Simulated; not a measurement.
**Cu3Pd: the effect of target pressure**

Crystal: Cu3Pd.

```
Pd Cu
1.0
     3.69000    0.00000    0.00000
     0.00000    3.69000    0.00000
     0.00000    0.00000    3.69000
Pd Cu
1 3
Direct
  0.00000 0.00000 0.00000
  0.50000 0.50000 0.00000
  0.50000 0.00000 0.50000
  0.00000 0.50000 0.50000
```

Alike in all runs:

| Property | Result |
| --- | --- |
| Program | unnamed code |
| Task | relaxation of cell and atoms |
| Functional | PBEsol |
| Potentials or basis | all-electron LAPW, scalar-relativistic |
| Basis error allowed | 0.002 eV/atom |
| k mesh | 7 × 7 × 7 |
| Occupations | fermi-dirac, width 0.05 eV |
| Spin | no spin polarisation |

Each run relaxes the cell or the atoms first.

Question: One run gave: relaxed volume 12.21 Å³/atom. Which target pressure did it use?
A. 10 GPa
B. 20 GPa
C. 30 GPa
D. 5 GPa
E. 0 GPa

Answer: E.

| target pressure | relaxed volume (Å³/atom) |
| --- | --- |
| 0 GPa | 12.21 |
| 5 GPa | 11.89 |
| 10 GPa | 11.62 |
| 20 GPa | 11.16 |
| 30 GPa | 10.79 |

Run times: 5 timed runs behind this (PBEsol cell relaxation; inputs of 4 atoms) took 31 to 35 s of wall time each (median 33 s), on 2 threads of Arm Neoverse V2. The hosts were shared, and the program was a development build.
